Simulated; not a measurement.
Take a crystal in which Cd has been replaced by Hg on all its sites, with the cell rescaled by a rough guess (in some cases also distorted within its space group) and nothing relaxed:

```
Li Hg
1.0
     0.00000    3.18327    3.18327
     3.18327    0.00000    3.18327
     3.18327    3.18327    0.00000
Li Hg
3 1
Direct
  0.25000 0.25000 0.25000
  0.75000 0.75000 0.75000
  0.50000 0.50000 0.50000
  0.00000 0.00000 0.00000
```

Level of theory: DFT PBE, scalar-relativistic, plane waves, PAW.

Plane waves to 420 eV, a k mesh through Γ of 12×12×12 on the computed 4-atom cell and Gaussian smearing (0.10 eV); no spin polarisation.

Question: What pressure does the cell carry?

Answer: The pressure is 2.5 GPa (positive in compression), so the cell would expand.

Question: Is it a metal on this mesh?

Answer: Yes, a band crosses the Fermi level.

Question: What is its energy against the elements in their standard states?

Answer: -0.280 eV/atom at this unrelaxed geometry, with the elements in the same functional.

Spin-orbit coupling is left out, which matters for the bands of heavy elements.

Timing: 3 timed runs behind this took 2 to 12 s of wall time each, on one thread (processor not recorded). Of these: PBE single point, 2 s. The program was a development build.
